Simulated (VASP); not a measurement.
Mo2C: single point with PBE

The system is Mo2C.

```
Mo C
1.0
     3.07665    0.00000    0.00000
    -1.53832    2.66448    0.00000
     0.00000    0.00000    4.57694
Mo C
2 1
Cartesian
  0.0000 1.7763 1.1433
  1.5383 0.8882 3.4336
  0.0000 0.0000 2.2885
```

The cell comes from a database or a generator and needn't be the stable form of this composition.

* Program: VASP 6.6.1
* Task: single point
* Functional: PBE
* Potentials or basis: VASP PAW PBE potentials, release 64 (Mo_sv, C)
* Cutoff: 520 eV
* k mesh: 9 × 9 × 5
* Occupations: fermi-dirac, width 0.1 eV
* Spin: no spin polarisation

```yaml
Pressure: 2.6 GPa
Largest_force: 0.033 eV/Å
Band_gap_on_the_k_mesh: none (metal or under the smearing width)
```

Forces in eV/Å, atoms in the order of the input:
```
Mo   0.000  0.000  0.033
Mo   0.000  0.000 -0.033
C    0.000  0.000  0.000
```

Stress tensor (GPa, compression positive):
```
0.32 0.00 0.00
0.00 0.32 0.00
0.00 0.00 7.21
```

Levels at points of the mesh, in eV from the Fermi level:
```
           k point  band 12  band 13  band 14  band 15  band 16  band 17  band 18  band 19  band 20  band 21
(0.00, 0.00, 0.00)    -5.11    -2.39    -1.25    -1.25    -1.17    -1.17    -1.10     0.55     0.55     2.02
```

It took 13 s on 1 thread of Intel(R) Xeon(R) 6975P-C (Granite Rapids) (shared host), peak memory 0.17 GiB.
